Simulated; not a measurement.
Run this with the program's Python interface and show what comes out.

The script reads `algap2.cif`:
```cif
data_AlGaP2
_cell_length_a 3.865492
_cell_length_b 3.865492
_cell_length_c 5.455608
_cell_angle_alpha 90.00000
_cell_angle_beta 90.00000
_cell_angle_gamma 90.00000
_symmetry_space_group_name_H-M 'P 1'
_symmetry_Int_Tables_number 1
loop_
_symmetry_equiv_pos_as_xyz
'x, y, z'
loop_
_atom_site_label
_atom_site_type_symbol
_atom_site_fract_x
_atom_site_fract_y
_atom_site_fract_z
Al1 Al    0.500000    0.500000    0.500000
Ga2 Ga    0.000000    0.000000    0.000000
P3 P    0.000000    0.500000    0.250391
P4 P    0.500000    0.000000    0.749609
```

Script `algap2.py`:
```python
"""SCF run for AlGaP2."""

import dft as az
from ase.io import read
import numpy as np
import pandas as pd

atoms = read("algap2.cif")
structure = az.Crystal.from_ase(atoms)

# the calculation
base = (
    structure.calculation()
    .pseudopotentials("paw")
    .basis(16 * az.Ha)
    .scf(tolerance=1e-06, max_iterations=60, lower_state_search="off")
    .kpoints(spacing=0.78)
    .functional("pbe0")
    .eigensolver("davidson", mixed_precision=False)
    .occupations(az.OccupationsMethod.FIXED)
    .forces()
    .potential()
    .band_table()
)
session = base.session()
planned = session.plan(threads=1)
outcome = planned.execute()
summary = outcome.report

for key in ("converged", "n_iterations", "n_electrons", "n_kpoints", "n_pw", "n_symmetry_ops", "free_energy_ev", "fermi_energy_ev"):
    print(f"{key:18s} {summary[key]}")

# forces, one row an atom
table = pd.DataFrame(summary["forces_ev_ang"], columns=["fx", "fy", "fz"])
table.insert(0, "atom", [site["symbol"] for site in summary["lattice"]["sites"]])
print(table.round(4).to_string())

terms = summary["components"]
print({name: round(terms[name], 3) for name in ("e_kinetic", "e_hartree", "e_xc", "e_local", "e_nonlocal")})

v = outcome.potential()
line = v.v_es_ev.mean(axis=(0, 1))
print("planar mean of the electrostatic potential along the third grid axis (eV):")
print(np.round(line[:: max(len(line) // 12, 1)], 3))

gap = None if "band_edges_ev" not in summary else summary["band_edges_ev"][1] - summary["band_edges_ev"][0]
print("gap on the k mesh:", "none reported" if gap is None else f"{gap:.3f} eV")
```

Output of `python algap2.py`:
```text
DeckWarning: scf.convergence.dr2_threshold = 1e-6 eV is looser than this run's default, which is 1e-7 eV or tighter. The error in the forces grows as the threshold's square root, so leave the key out unless less accurate forces are enough
converged          True
n_iterations       16
n_electrons        26.0
n_kpoints          6
n_pw               1715
n_symmetry_ops     8
free_energy_ev     -5836.354227314933
fermi_energy_ev    5.210662819747431
  atom   fx   fy      fz
0   Al -0.0  0.0  0.0000
1   Ga -0.0  0.0  0.0000
2    P  0.0  0.0  0.0747
3    P  0.0  0.0 -0.0747
{'e_kinetic': 279.93, 'e_hartree': 1194.995, 'e_xc': -179.521, 'e_local': -2589.195, 'e_nonlocal': 504.575}
planar mean of the electrostatic potential along the third grid axis (eV):
[3.701 3.82  2.871 0.468 0.993 3.469 4.436 4.579 3.939 1.857 0.223 2.015
 3.784 3.72 ]
gap on the k mesh: 3.062 eV
```
(Warnings from the package without file and line.)

Caveats:
- The settings weren't tested for convergence.
- Along an axis with an odd division the mesh misses the point at one half; a gap read on a finite mesh is an upper bound on this functional's gap.
- The energy terms are those on the plane-wave grid, with the one-centre PAW part apart; the terms shown are only some of the summands, so they needn't add up to F.
- The Fermi level of a run with fixed occupations marks the highest occupied state on its mesh, not mid-gap.
- Energy and stress may still move on a finer k-point mesh.
- An absolute Fermi energy rests on an arbitrary zero of the periodic potential and has no direct meaning.
- The structure comes from a database of computed cells and needn't be a stable or known phase.
- Levels are Kohn-Sham eigenvalues on this mesh, without spin-orbit coupling.

(Lines on the test bed's own set-up are left out of the output.)

Run times: of two timed runs behind this (inputs of 4 atoms), the shorter took 20 s of wall time and the longer 25 s, on one thread (processor not recorded). The program was a development build.
